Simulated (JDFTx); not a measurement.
# MnO (Fm-3m) in JDFTx: equation of state

How stiff is MnO in PBEsol, and what volume does it want? The cell is scaled to several volumes.

Everything below comes from runs of JDFTx 1.7.0 (patched build). Logs are shortened: lines on timing, memory, paths and dates and some standing lists are left out, and cuts for length are marked. The log counts tension as positive stress, the text compression.

## (1) The crystal as given

The structure is cubic, space group Fm-3m (No. 225). The conventional cell has a = 4.448 Å, b = 4.448 Å, c = 4.448 Å, α = 90.00°, β = 90.00°, γ = 90.00°. Mn (site symmetry m-3m) is surrounded by 6 O at 2.22 Å. Around O (site symmetry m-3m) lie 6 Mn at 2.22 Å.

The cell is a database's computed one.

## (2) Equation of state, PBEsol, collinear spin, ferromagnetic start, 10.34 Å³/atom (volume scaled by 0.94)

MnO.in

```
lattice \
    0.0000000000     4.1167855452     4.1167855452 \
    4.1167855452     0.0000000000     4.1167855452 \
    4.1167855452     4.1167855452     0.0000000000
coords-type Lattice
ion Mn     0.0000000000     0.0000000000     0.0000000000 1
ion O      0.5000000000     0.5000000000     0.5000000000 1

ion-species pseudo/Mn.upf
ion-species pseudo/O.upf
elec-cutoff 48 384
elec-ex-corr gga-PBEsol
kpoint-folding 10 10 10
elec-smearing Fermi 0.0018374661
elec-n-bands 19
spintype z-spin
initial-magnetic-moments Mn 4
elec-initial-magnetization 4 no
electronic-SCF nIterations 100 energyDiffThreshold 1e-09
electronic-minimize nIterations 30 energyDiffThreshold 1e-7
forces-output-coords Cartesian

dump-name run.$VAR
dump End Ecomponents EigStats BandEigs Kpoints Forces Stress
```

Potentials or basis: PseudoDojo-SR-PBEsol-0.4.1-standard with smoothed tails.

Started as:

```sh
$ jdftx -c 1 -i MnO.in -o MnO.out
```

Output:

```text
*************** JDFTx 1.7.0 (patched build) ***************

Input parsed successfully to the following command list (including defaults):
[... the input with its defaults ...]

---------- Setting up symmetries ----------

Found 48 point-group symmetries of the bravais lattice
Found 48 space-group symmetries with basis
Applied RMS atom displacement 0 bohrs to make symmetries exact.

---------- Initializing the Grid ----------
R =
[            0      4.11679      4.11679  ]
[      4.11679            0      4.11679  ]
[      4.11679      4.11679            0  ]
unit cell volume = 139.542
G =
[  -0.763118   0.763118   0.763118  ]
[   0.763118  -0.763118   0.763118  ]
[   0.763118   0.763118  -0.763118  ]
Minimum fftbox size, Smin = [  52  52  52  ]
Chosen fftbox size, S = [  54  54  54  ]

---------- Initializing tighter grid for wavefunction operations ----------
R =
[            0      4.11679      4.11679  ]
[      4.11679            0      4.11679  ]
[      4.11679      4.11679            0  ]
unit cell volume = 139.542
G =
[  -0.763118   0.763118   0.763118  ]
[   0.763118  -0.763118   0.763118  ]
[   0.763118   0.763118  -0.763118  ]
Minimum fftbox size, Smin = [  40  40  40  ]
Chosen fftbox size, S = [  40  40  40  ]

---------- Exchange Correlation functional ----------
Initalized PBEsol GGA exchange.
Initalized PBEsol GGA correlation.

---------- Setting up pseudopotentials ----------
Width of ionic core gaussian charges (only for fluid interactions / plotting) set to 0

Reading pseudopotential file 'pseudo/Mn.upf':
  'Mn' pseudopotential, 'PBESOL' functional
  Generated using ONCVPSP code by D. R. Hamann
  15 valence electrons, 4 orbitals, 6 projectors, 1001 radial grid points, with lMax = 2
    3S    l: 0   occupation:  2.0   eigenvalue: -3.147368
    3P    l: 1   occupation:  6.0   eigenvalue: -2.002196
    3D    l: 2   occupation:  5.0   eigenvalue: -0.249683
    4S    l: 0   occupation:  2.0   eigenvalue: -0.188339
  Core radius for overlap checks: 1.55 bohrs.

Reading pseudopotential file 'pseudo/O.upf':
  'O' pseudopotential, 'PBESOL' functional
  Generated using ONCVPSP code by D. R. Hamann
  6 valence electrons, 2 orbitals, 5 projectors, 936 radial grid points, with lMax = 2
    2S    l: 0   occupation:  2.0   eigenvalue: -0.874950
    2P    l: 1   occupation:  4.0   eigenvalue: -0.329796
  Core radius for overlap checks: 1.39 bohrs.

Initialized 2 species with 2 total atoms.

Folded 1 k-points by 10x10x10 to 1000 k-points.

---------- Setting up k-points, bands, fillings ----------
Reduced to 47 k-points under symmetry.
Computing the number of bands and number of electrons
Calculating initial fillings.
nElectrons:  21.000000   nBands: 19   nStates: 94

----- Setting up reduced wavefunction bases (one per k-point) -----
average nbasis = 2216.693 , ideal nbasis = 2216.463

---------- Setting up ewald sum ----------
Optimum gaussian width for ewald sums = 1.869773 bohr.
Real space sum over 1331 unit cells with max indices [  5  5  5  ]
Reciprocal space sum over 2197 terms with max indices [  6  6  6  ]

---------- Allocating electronic variables ----------
Initializing wave functions:  linear combination of atomic orbitals
Note: number of bands (19) exceeds available atomic orbitals (14)
Mn (M=4) pseudo-atom majority spin occupations:   s ( 1 0.5 )  p ( 3 )  d ( 5 )
Mn (M=4) pseudo-atom minority spin occupations:   s ( 1 0 )  p ( 3 )  d ( 1.5 )
O pseudo-atom occupations:   s ( 2 )  p ( 4 )
	FillingsUpdate:  mu: +1.351465101  nElectrons: 21.000000  magneticMoment: [ Abs: 0.39686  Tot: +0.39686 ]
LCAOMinimize: Iter:   0  F: -108.2775297230326998  |grad|_K:  2.278e-02  alpha:  1.000e+00
	FillingsUpdate:  mu: +0.789991242  nElectrons: 21.000000  magneticMoment: [ Abs: 2.92338  Tot: +2.92338 ]
LCAOMinimize: Iter:   1  F: -119.3401755382382703  |grad|_K:  1.571e-02  alpha:  2.571e-01  linmin: -1.883e-01  cgtest:  2.489e-01
	FillingsUpdate:  mu: +0.492486138  nElectrons: 21.000000  magneticMoment: [ Abs: 3.88682  Tot: +3.88682 ]
[... 26 lines of inner loops ...]
LCAOMinimize: Iter:  11  F: -119.8212412986895714  |grad|_K:  4.340e-06  alpha:  6.640e-01  linmin: -8.544e-05  cgtest:  9.116e-04
	FillingsUpdate:  mu: +0.543192809  nElectrons: 21.000000  magneticMoment: [ Abs: 4.56381  Tot: +4.56381 ]
LCAOMinimize: Iter:  12  F: -119.8212414266880756  |grad|_K:  1.473e-06  alpha:  4.004e-01  linmin: -2.003e-05  cgtest: -2.804e-03
LCAOMinimize: Converged (|Delta F|<1.000000e-06 for 2 iters).

-------- Electronic minimization -----------
Will mix electronic density at each iteration.
	FillingsUpdate:  mu: +0.543192809  nElectrons: 21.000000  magneticMoment: [ Abs: 4.56381  Tot: +4.56381 ]
	FillingsUpdate:  mu: +0.540302810  nElectrons: 21.000000  magneticMoment: [ Abs: 4.56381  Tot: +4.56381 ]
SCF: Cycle:  0   F: -119.841582952125549   dF: -2.034e-02   |Residual|: 6.284e-02   |deigs|: 7.065e-02
	FillingsUpdate:  mu: +0.530644846  nElectrons: 21.000000  magneticMoment: [ Abs: 4.52465  Tot: +4.52449 ]
SCF: Cycle:  1   F: -119.843435988344893   dF: -1.853e-03   |Residual|: 2.363e-02   |deigs|: 1.100e-02
	FillingsUpdate:  mu: +0.529048559  nElectrons: 21.000000  magneticMoment: [ Abs: 4.57872  Tot: +4.57855 ]
SCF: Cycle:  2   F: -119.843557041280818   dF: -1.211e-04   |Residual|: 8.698e-03   |deigs|: 2.201e-03
	FillingsUpdate:  mu: +0.529637861  nElectrons: 21.000000  magneticMoment: [ Abs: 4.59984  Tot: +4.59971 ]
SCF: Cycle:  3   F: -119.843560368936963   dF: -3.328e-06   |Residual|: 4.067e-03   |deigs|: 1.004e-03
	FillingsUpdate:  mu: +0.529822597  nElectrons: 21.000000  magneticMoment: [ Abs: 4.60813  Tot: +4.60798 ]
SCF: Cycle:  4   F: -119.843566669974678   dF: -6.301e-06   |Residual|: 2.039e-03   |deigs|: 4.112e-04
	FillingsUpdate:  mu: +0.529964010  nElectrons: 21.000000  magneticMoment: [ Abs: 4.60764  Tot: +4.60751 ]
SCF: Cycle:  5   F: -119.843567108774650   dF: -4.388e-07   |Residual|: 5.399e-04   |deigs|: 2.159e-04
	FillingsUpdate:  mu: +0.529984102  nElectrons: 21.000000  magneticMoment: [ Abs: 4.60590  Tot: +4.60576 ]
SCF: Cycle:  6   F: -119.843567146853744   dF: -3.808e-08   |Residual|: 1.627e-04   |deigs|: 1.124e-04
	FillingsUpdate:  mu: +0.530000653  nElectrons: 21.000000  magneticMoment: [ Abs: 4.60566  Tot: +4.60553 ]
SCF: Cycle:  7   F: -119.843567152244532   dF: -5.391e-09   |Residual|: 7.632e-05   |deigs|: 1.023e-04
	FillingsUpdate:  mu: +0.530003762  nElectrons: 21.000000  magneticMoment: [ Abs: 4.60568  Tot: +4.60555 ]
SCF: Cycle:  8   F: -119.843567153459261   dF: -1.215e-09   |Residual|: 1.579e-05   |deigs|: 9.803e-05
	FillingsUpdate:  mu: +0.530002025  nElectrons: 21.000000  magneticMoment: [ Abs: 4.60569  Tot: +4.60556 ]
SCF: Cycle:  9   F: -119.843567153744161   dF: -2.849e-10   |Residual|: 5.053e-06   |deigs|: 8.004e-05
	FillingsUpdate:  mu: +0.530001559  nElectrons: 21.000000  magneticMoment: [ Abs: 4.60570  Tot: +4.60556 ]
SCF: Cycle: 10   F: -119.843567153804955   dF: -6.079e-11   |Residual|: 2.125e-06   |deigs|: 6.483e-05
SCF: Converged (|Delta E|<1.000000e-09 for 2 iters).

Setting wave functions to eigenvectors of Hamiltonian

# Stress tensor in Cartesian coordinates [Eh/a0^3]:
[  2.93843e-05            0            0  ]
[            0  2.93843e-05            0  ]
[            0            0  2.93843e-05  ]

# Ionic positions in lattice coordinates:
ion Mn   0.000000000000000   0.000000000000000   0.000000000000000 1
ion O   0.500000000000000   0.500000000000000   0.500000000000000 1

# Forces in Cartesian coordinates:
force Mn   0.000000000000000  -0.000000000000000   0.000000000000000 1
force O  -0.000000000000000  -0.000000000000000   0.000000000000000 1

# Energy components:
   Eewald =      -84.5806093931818452
       EH =       30.7958059346345721
     Eloc =      -98.7180406657719800
      Enl =      -10.2242388957735191
      Exc =      -22.3708365644548799
 Exc_core =        5.4350120957467150
       KE =       59.8197173161937528
-------------------------------------
     Etot =     -119.8431901726071942
       TS =        0.0003769811977549
-------------------------------------
        F =     -119.8435671538049547

IonicMinimize: Iter:   0  F: -119.843567153804955  |grad|_K:       -nan
IonicMinimize: None of the convergence criteria satisfied after 0 iterations.

#--- Lowdin population analysis ---
# oxidation-state Mn +1.114
# magnetic-moments Mn +4.343
# oxidation-state O -0.993
# magnetic-moments O +0.252

Dumping 'run.eigStats' ...
	eMin: -2.451946 at state 0 ( [ +0.000000 +0.000000 +0.000000 ] spin 1 )
	HOMO: +0.529777 at state 33 ( [ +0.100000 +0.200000 +0.500000 ] spin 1 )
	mu  : +0.530002
	LUMO: +0.530754 at state 26 ( [ +0.000000 +0.300000 -0.300000 ] spin 1 )
	eMax: +1.507252 at state 74 ( [ +0.000000 +0.400000 +0.400000 ] spin -1 )
	HOMO-LUMO gap: +0.000977
	Optical gap  : +0.004020 at state 10 ( [ +0.000000 +0.100000 +0.500000 ] spin 1 )
Done!
```

Run time: 2.8 min. Hardware: 1 thread of Intel Xeon Platinum 8488C (Sapphire Rapids), shared host; peak memory 0.21 GiB.

What came out:

```yaml
Free_energy: -3261.1096 eV
Pressure: -0.9 GPa
Band_gap_on_the_k_mesh: none (metal or under the smearing width)
Net_moment: 4.61 μB per cell
Absolute_moment: 4.61 μB per cell
Site_moments: Mn +4.34; O +0.25 μB
Loewdin_charges: Mn +1.11; O -0.99 e
```

Caveat: a cell with one magnetic atom can't hold antiferromagnetic order, which such compounds often take; semilocal functionals often make such compounds metallic where correlation or magnetic order opens a gap, which also shifts bond lengths.

## (3) Equation of state, PBEsol, collinear spin, ferromagnetic start, 10.56 Å³/atom (volume scaled by 0.96)

MnO.in: that of step 2 with these lines changed.

```diff
@@ -1,5 +1,5 @@
 lattice \
-    0.0000000000     4.1167855452     4.1167855452 \
-    4.1167855452     0.0000000000     4.1167855452 \
-    4.1167855452     4.1167855452     0.0000000000
+    0.0000000000     4.1457779479     4.1457779479 \
+    4.1457779479     0.0000000000     4.1457779479 \
+    4.1457779479     4.1457779479     0.0000000000
 coords-type Lattice
```

Potentials or basis: PseudoDojo-SR-PBEsol-0.4.1-standard with smoothed tails.

Started as:

```sh
$ jdftx -c 1 -i MnO.in -o MnO.out
```

Run time: 2.8 min. Hardware: 1 thread of Intel Xeon Platinum 8488C (Sapphire Rapids), shared host; peak memory 0.22 GiB.

It converged, with:

```yaml
Free_energy: -3261.1044 eV
Pressure: -2.8 GPa
Band_gap_on_the_k_mesh: none (metal or under the smearing width)
Net_moment: 4.69 μB per cell
Absolute_moment: 4.69 μB per cell
Site_moments: Mn +4.41; O +0.26 μB
Loewdin_charges: Mn +1.13; O -1.00 e
```

Caveat: a cell with one magnetic atom can't hold antiferromagnetic order, which such compounds often take; semilocal functionals often make such compounds metallic where correlation or magnetic order opens a gap, which also shifts bond lengths.

## (4) Equation of state, PBEsol, collinear spin, ferromagnetic start, 10.78 Å³/atom (volume scaled by 0.98)

MnO.in: that of step 3 with these lines changed.

```diff
@@ -1,5 +1,5 @@
 lattice \
-    0.0000000000     4.1457779479     4.1457779479 \
-    4.1457779479     0.0000000000     4.1457779479 \
-    4.1457779479     4.1457779479     0.0000000000
+    0.0000000000     4.1743704235     4.1743704235 \
+    4.1743704235     0.0000000000     4.1743704235 \
+    4.1743704235     4.1743704235     0.0000000000
 coords-type Lattice
```

Started as:

```sh
$ jdftx -c 1 -i MnO.in -o MnO.out
```

It took 3.1 min on 1 thread of Intel Xeon Platinum 8488C (Sapphire Rapids), shared host; peak memory 0.22 GiB.

Results (log left out):

| Quantity | Value |
| --- | --- |
| Free energy | -3261.0948 eV |
| Pressure | -4.4 GPa |
| Band gap on the k mesh | none (metal or under the smearing width) |
| Net moment | 4.77 μB per cell |
| Absolute moment | 4.77 μB per cell |
| Site moments | Mn +4.49; O +0.27 μB |
| Loewdin charges | Mn +1.14; O -1.02 e |

Caveat: a cell with one magnetic atom can't hold antiferromagnetic order, which such compounds often take; semilocal functionals often make such compounds metallic where correlation or magnetic order opens a gap, which also shifts bond lengths.

## (5) Equation of state, PBEsol, collinear spin, ferromagnetic start, 11.00 Å³/atom

MnO.in: that of step 4 with these lines changed.

```diff
@@ -1,5 +1,5 @@
 lattice \
-    0.0000000000     4.1743704235     4.1743704235 \
-    4.1743704235     0.0000000000     4.1743704235 \
-    4.1743704235     4.1743704235     0.0000000000
+    0.0000000000     4.2025764847     4.2025764847 \
+    4.2025764847     0.0000000000     4.2025764847 \
+    4.2025764847     4.2025764847     0.0000000000
 coords-type Lattice
```

Started as:

```sh
$ jdftx -c 1 -i MnO.in -o MnO.out
```

Wall time 3 min (1 thread of Intel Xeon Platinum 8488C (Sapphire Rapids), shared host); peak memory 0.22 GiB.

The run converged. Its results:

| Item | Value |
| --- | --- |
| Free energy | -3261.0796 eV |
| Pressure | -6.8 GPa |
| Band gap on the k mesh | none (metal or under the smearing width) |
| Net moment | 4.80 μB per cell |
| Absolute moment | 4.80 μB per cell |
| Site moments | Mn +4.52; O +0.27 μB |
| Loewdin charges | Mn +1.15; O -1.02 e |

Caveat: a cell with one magnetic atom can't hold antiferromagnetic order, which such compounds often take; semilocal functionals often make such compounds metallic where correlation or magnetic order opens a gap, which also shifts bond lengths.

## (6) Equation of state, PBEsol, collinear spin, ferromagnetic start, 11.22 Å³/atom (volume scaled by 1.02)

MnO.in: that of step 5 with these lines changed.

```diff
@@ -1,5 +1,5 @@
 lattice \
-    0.0000000000     4.2025764847     4.2025764847 \
-    4.2025764847     0.0000000000     4.2025764847 \
-    4.2025764847     4.2025764847     0.0000000000
+    0.0000000000     4.2304089282     4.2304089282 \
+    4.2304089282     0.0000000000     4.2304089282 \
+    4.2304089282     4.2304089282     0.0000000000
 coords-type Lattice
```

Potentials or basis: PseudoDojo-SR-PBEsol-0.4.1-standard with smoothed tails.

Started as:

```sh
$ jdftx -c 1 -i MnO.in -o MnO.out
```

It took 2.8 min on 1 thread of Intel Xeon Platinum 8488C (Sapphire Rapids), shared host; peak memory 0.23 GiB.

It converged, with:

| Item | Value |
| --- | --- |
| Free energy | -3261.0576 eV |
| Pressure | -9.1 GPa |
| Band gap on the k mesh | none (metal or under the smearing width) |
| Net moment | 4.82 μB per cell |
| Absolute moment | 4.82 μB per cell |
| Site moments | Mn +4.54; O +0.26 μB |
| Loewdin charges | Mn +1.15; O -1.03 e |

Caveat: a cell with one magnetic atom can't hold antiferromagnetic order, which such compounds often take; semilocal functionals often make such compounds metallic where correlation or magnetic order opens a gap, which also shifts bond lengths.

## (7) Equation of state, PBEsol, collinear spin, ferromagnetic start, 11.44 Å³/atom (volume scaled by 1.04)

MnO.in: that of step 6 with these lines changed.

```diff
@@ -1,5 +1,5 @@
 lattice \
-    0.0000000000     4.2304089282     4.2304089282 \
-    4.2304089282     0.0000000000     4.2304089282 \
-    4.2304089282     4.2304089282     0.0000000000
+    0.0000000000     4.2578798857     4.2578798857 \
+    4.2578798857     0.0000000000     4.2578798857 \
+    4.2578798857     4.2578798857     0.0000000000
 coords-type Lattice
```

Started as:

```sh
$ jdftx -c 1 -i MnO.in -o MnO.out
```

Wall time 2.8 min (1 thread of Intel Xeon Platinum 8488C (Sapphire Rapids), shared host); peak memory 0.23 GiB.

The run converged. Its results:

```yaml
Free_energy: -3261.0303 eV
Pressure: -10.8 GPa
Band_gap_on_the_k_mesh: none (metal or under the smearing width)
Net_moment: 4.86 μB per cell
Absolute_moment: 4.86 μB per cell
Site_moments: Mn +4.58; O +0.26 μB
Loewdin_charges: Mn +1.16; O -1.03 e
```

Caveat: a cell with one magnetic atom can't hold antiferromagnetic order, which such compounds often take; semilocal functionals often make such compounds metallic where correlation or magnetic order opens a gap, which also shifts bond lengths.

## (8) Equation of state, PBEsol, collinear spin, ferromagnetic start, 11.66 Å³/atom (volume scaled by 1.06)

MnO.in: that of step 7 with these lines changed.

```diff
@@ -1,5 +1,5 @@
 lattice \
-    0.0000000000     4.2578798857     4.2578798857 \
-    4.2578798857     0.0000000000     4.2578798857 \
-    4.2578798857     4.2578798857     0.0000000000
+    0.0000000000     4.2850008711     4.2850008711 \
+    4.2850008711     0.0000000000     4.2850008711 \
+    4.2850008711     4.2850008711     0.0000000000
 coords-type Lattice
```

Started as:

```sh
$ jdftx -c 1 -i MnO.in -o MnO.out
```

Run time: 2.8 min. Hardware: 1 thread of Intel Xeon Platinum 8488C (Sapphire Rapids), shared host; peak memory 0.24 GiB.

The run converged. Its results:

* Free energy: -3260.9989 eV
* Pressure: -12.2 GPa
* Band gap on the k mesh: none (metal or under the smearing width)
* Net moment: 4.91 μB per cell
* Absolute moment: 4.91 μB per cell
* Site moments: Mn +4.62; O +0.27 μB
* Loewdin charges: Mn +1.17; O -1.04 e

Caveat: a cell with one magnetic atom can't hold antiferromagnetic order, which such compounds often take; semilocal functionals often make such compounds metallic where correlation or magnetic order opens a gap, which also shifts bond lengths.

## (9) Equation of state, PBEsol, collinear spin, ferromagnetic start

Potentials or basis: PseudoDojo-SR-PBEsol-0.4.1-standard with smoothed tails.

This step only gathers the single runs of the series.

Results:

```
Equilibrium volume : 10.27 Å³/atom (rough: see the caveat)
Bulk modulus       : 94 GPa (rough)
```

Energy against volume, from the lowest point:
```csv
volume (Å³/atom),energy (meV/atom)
10.339,0.00
10.559,2.58
10.779,7.40
10.999,15.02
11.219,25.97
11.439,39.63
11.659,55.35
```

Caveat: the minimum lies near or beyond the end of the volumes run; the fit is doubtful: noisy points or a state that changes with volume.
